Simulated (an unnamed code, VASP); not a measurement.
AgBr in VASP and in the unnamed code

File INCAR:

```
SYSTEM = AgBr
ALGO = Normal
EDIFF = 1E-8
ENCUT = 520
GGA = CA
ISIF = 2
ISMEAR = -1
LASPH = .TRUE.
LCHARG = .FALSE.
LEFG = .TRUE.
LREAL = .FALSE.
LWAVE = .FALSE.
NBANDS = 16
NELM = 80
PREC = Accurate
SIGMA = 0.03
```

KPOINTS

```
k-points
0
G
  7 7 7
  0 0 0
```

Contents of POSCAR:

```
AgBr
1.0
    0.0000000000      2.8860500000      2.8860500000
    2.8860500000      0.0000000000      2.8860500000
    2.8860500000      2.8860500000      0.0000000000
Ag Br
1 1
Direct
    0.5000000000      0.5000000000      0.5000000000
    0.0000000000      0.0000000000      0.0000000000
```

Input for the unnamed code:

```yaml
crystal:
  lattice:
    - [0.0, 2.88605, 2.88605]
    - [2.88605, 0.0, 2.88605]
    - [2.88605, 2.88605, 0.0]
  atoms:
    - { symbol: Ag, position: [0.5, 0.5, 0.5] }
    - { symbol: Br, position: [0.0, 0.0, 0.0] }
kpoints:
  mp_grid: { grid: [7, 7, 7] }
  band_path:
    path:
      - [0.0, 0.0, 0.0]
      - [0.5, 0.0, 0.5]
      - [0.625, 0.25, 0.625]
      - [0.375, 0.375, 0.75]
      - [0.0, 0.0, 0.0]
      - [0.5, 0.5, 0.5]
      - [0.5, 0.25, 0.75]
      - [0.5, 0.0, 0.5]
    npoints: 5
scf:
  occupations: { method: fermi_dirac, width: 0.03 }
hamiltonian:
  xc: lda
  pseudopotentials: { kind: paw }
output:
  forces: true
  stress: true
  eigenvalues: true
  efg: { contact_densities: true }
```

Alike in both runs: task electric field gradients; functional LDA; k mesh 7 × 7 × 7; occupations fermi-dirac, width 0.03 eV; no spin polarisation.

```csv
,VASP,unnamed code
version,VASP 6.6.1,unnamed code
potentials or method,"VASP PAW LDA potentials, release 64 (Ag, Br)","PAW with the unnamed code's default frozen-core files, scalar-relativistic"
plane-wave cutoff (eV),520,420
valence electrons in the cell,18,26
```

```tsv
	VASP	unnamed code	unnamed code less VASP
pressure (GPa)	-4.8	-4.8	-0.05
Vzz of the field gradient on the site that differs most (V/Å²)	0.0	0.0	0.00
```

The two sets of potentials don't hold the same shells in valence. The unnamed code warned: «gradients_without_spin_orbit».

Caveats: an odd mesh through Γ misses points on the zone boundary, where band edges often lie.
